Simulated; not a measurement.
# Pb: the effect of functional

Pb:

```
CELL_PARAMETERS angstrom
-1.96637 1.96637 1.96637
1.96637 -1.96637 1.96637
1.96637 1.96637 -1.96637
ATOMIC_POSITIONS crystal
Pb 0.00000 0.00000 0.00000
```

This isn't the form of Pb at room conditions, which is fcc.

The cell isn't the ideal one: volume scaled by 0.98.

Alike in all runs:

- Program: an electronic-structure code
- Task: single point
- Potentials or basis: all-electron LAPW, scalar-relativistic
- Cutoff: 166 eV (chosen from the basis error)
- Basis error allowed: 0.001 eV/atom
- k mesh: 9 × 9 × 9
- Occupations: fermi-dirac, width 0.05 eV
- Spin: no spin polarisation

| functional | pressure (GPa) |
| --- | --- |
| LDA | ? |
| PBEsol | -1.1 |
| r2SCAN | 0.5 |

Problem. What does the run with functional LDA give?

Solution. Pressure -2.7 GPa.

Wall time of the runs: LDA single point, 3 s; PBEsol single point, 3 s; r2SCAN single point, 4.6 s. They ran on one thread of Arm Neoverse V2. Each time covers all that its run computed. The hosts were shared with other jobs. The program was a development build.
